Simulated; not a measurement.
## Electron masses and the choice of a transistor channel

Plane-wave DFT, r2SCAN, scalar-relativistic PAW potentials, cutoff 500 eV, no spin-orbit coupling; no spin polarisation. Relaxed crystals whose conduction band edge is a single valley at Γ; masses by central differences along the Cartesian axes of the standard setting.

| crystal | gap (eV) | gap kind | m_x | m_y | m_z (mₑ) |
| --- | --- | --- | --- | --- | --- |
| CdTe (F-43m) | 1.17 | direct | 0.0908 | 0.0908 | 0.0908 |
| KAgSe (P4/nmm) | 0.94 | direct | 0.174 | 0.174 | 0.215 |
| GaAs (F-43m) | 0.96 | direct | 0.052 | 0.052 | 0.052 |
| ZnSe (F-43m) | 1.87 | direct | 0.124 | 0.124 | 0.124 |

Take a film 5 nm thick, normal along z, current along x, at 300 K. Work out the injection velocity, the density-of-states capacitance and the confinement shift.

For a non-degenerate gas v_T = √(2k_BT/πm_x) = 5.38×10⁶ cm/s ÷ √(m_x/mₑ); one valley with both spins has C_Q = e²√(m_x m_y)/πħ² = 66.9 μF/cm² × √(m_x m_y)/mₑ; hard walls lift the first subband by ħ²π²/(2m_z t²) = 376 meV nm² ÷ (t² m_z/mₑ).
```csv
crystal,v_T (10⁷ cm/s),C_Q (μF/cm²),shift (meV)
CdTe (F-43m),1.79,6.1,166
KAgSe (P4/nmm),1.29,11.6,70
GaAs (F-43m),2.36,3.5,289
ZnSe (F-43m),1.53,8.3,121
```

With a gate oxide of 1 nm equivalent thickness (3.45 μF/cm²), which gives the most current per gate overdrive in the ballistic limit?

The gate capacitance is the series value C_G = 1/(1/C_ox + 1/C_Q), and the current goes as C_G v_T: GaAs (F-43m) 1.00, CdTe (F-43m) 0.96, ZnSe (F-43m) 0.91, KAgSe (P4/nmm) 0.84 (relative). For an isotropic mass C_G v_T peaks where C_Q = C_ox, at about 0.05 mₑ. This measure doesn't part those within 10 % of the top value: GaAs (F-43m), CdTe (F-43m), ZnSe (F-43m). C_Q is the degenerate value and v_T the non-degenerate one; at high drain bias only forward-going states fill, which halves C_Q, while degeneracy raises the velocity, so values within about 10 % of each other aren't ranked. Scattering and the charge centroid are left out, and so are side valleys, which confinement lifts less and can make the lowest. Compounds of alkali metals are ruled out in practice, since their ions drift in the gate field. Silver ions tend to drift in the gate field. Semilocal functionals give gaps too small and so, as a rule, masses too light.

Spin-orbit coupling, left out, matters for the members with heavy elements.

Cost: about 6 core-minutes for the runs cited, on Arm Neoverse V1, Arm Neoverse V2, Intel Xeon Platinum 8488C (Sapphire Rapids) (shared hosts).